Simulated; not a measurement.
MgTe (P6_3/mmc) from a database of computed structures, relaxed with r2SCAN. The symmetry is P6_3/mmc (No. 194, hexagonal); a = 4.210 Å, c = 6.861 Å in the conventional setting, 26.33 Å³ an atom. Mg is surrounded by 6 Te at 2.98 Å; Te is surrounded by 6 Mg at 2.98 Å.

The axes x, y and z are those of this cell:
```xyz
4
Lattice="4.2103 0.0000 0.0000 -2.1051 3.6462 0.0000 0.0000 0.0000 6.8609" Properties=species:S:1:pos:R:3 pbc="T T T"
Mg    0.0000    0.0000    3.4305
Mg    0.0000    0.0000    0.0000
Te    0.0000    2.4308    1.7152
Te    2.1051    1.2154    5.1457
```

Unstrained: The PBE gap is indirect, 0.853 eV (Γ to K), below the direct gap of 1.886 eV at Γ. With r2SCAN the valence top lies at Γ and the conduction bottom at K, 1.398 eV higher; the smallest vertical gap, at Γ, is 2.719 eV. The HSE06 gap is indirect, 1.498 eV (Γ to K), below the direct gap of 2.720 eV at Γ. Meshes: PBE 12×12×4, r2SCAN 12×12×4, HSE06 6×6×4. Strains are changes of length per length, and xy shears are angles. After each strain the atoms were relaxed again with r2SCAN within the symmetry that the strain leaves, so tilts or polar shifts that break it weren't tested; points keep the names that they have in the unstrained zone. No spin polarisation and no zero-point or thermal motion.

Q: Estimate what biaxial -4.8 % in x and y, z held does to the gap.

A: PBE: the gap goes from 0.853 to 0.707 eV (-0.146 eV); the edges go from Γ → K to Γ–M (0.13) → K. r2SCAN: the gap goes from 1.398 to 1.235 eV (-0.163 eV); the edges go from Γ → K to Γ–M (0.13) → K. HSE06: the gap goes from 1.498 to 1.372 eV (-0.126 eV); the edges go from Γ → K to Γ–M (0.13) → K. The r2SCAN energy rises by 51.4 meV an atom.

Q: Apply epitaxial -2.06 % in the xy plane, free normal strain +1.07 %. How far does the gap move, against the unstrained cell?

A: PBE: the gap goes from 0.853 to 0.807 eV (-0.046 eV); the edges go from Γ → K to Γ–M (0.16) → K. r2SCAN: the gap goes from 1.398 to 1.345 eV (-0.053 eV); the edges go from Γ → K to Γ–M (0.16) → K. HSE06: the gap goes from 1.498 to 1.470 eV (-0.028 eV); the edges go from Γ → K to Γ–M (0.16) → K. The r2SCAN energy rises by 7.6 meV an atom.

Q: Apply uniaxial +2.57 % along x, other directions held. How far does the gap move, against the unstrained cell?

A: PBE: the gap goes from 0.853 to 0.798 eV (-0.055 eV); the edges go from Γ → K to Γ → (0.326, 0.336, 0). r2SCAN: the gap goes from 1.398 to 1.342 eV (-0.056 eV); the edges go from Γ → K to Γ → (0.326, 0.336, 0). HSE06: the gap goes from 1.498 to 1.437 eV (-0.061 eV); the edges go from Γ → K to Γ → (0.326, 0.336, 0). The r2SCAN energy rises by 4.5 meV an atom.

Q: Apply xy shear, engineering strain (angle) +4.13 %. How far does the gap move, against the unstrained cell?

A: PBE: the gap goes from 0.853 to 0.866 eV (+0.013 eV); the edges go from Γ → K to Γ → (1/3, 0.344, 0). r2SCAN: the gap goes from 1.398 to 1.411 eV (+0.013 eV); the edges go from Γ → K to Γ → (1/3, 0.344, 0). HSE06: the gap goes from 1.498 to 1.511 eV (+0.013 eV); the edges go from Γ → K to Γ → (1/3, 0.344, 0). The r2SCAN energy rises by 3.3 meV an atom.

Spin-orbit coupling is left out, which matters wherever the heavy atoms make up the band edges.

Where an edge lies off the special points, it is a point of the mesh or the k point where a search put PBE's edge or least direct gap, reused for the other functionals, whose own edges may lie a little apart.

Coordinates of k points refer to the reciprocal vectors of the primitive cell of the runs.

The meshes of the hybrids are coarse, so their gaps aren't converged to the digits shown.

Wall-clock times with 4 atoms in the input: PBE single point (5 runs), 3.1 to 11 s each; r2SCAN single point (5 runs), 8 to 32 s each; HSE06 single point (5 runs), 78 s to 2.6 min each. They ran on 4 threads of Arm Neoverse V1. Launch command: `dft run input.yaml --threads 4 --pin off --max-ram 4608MiB --backend cpu --events-out ev --progress --plain --runs-dir out`. Each time covers all that its run computed. The hosts were shared, and the program was a development build.
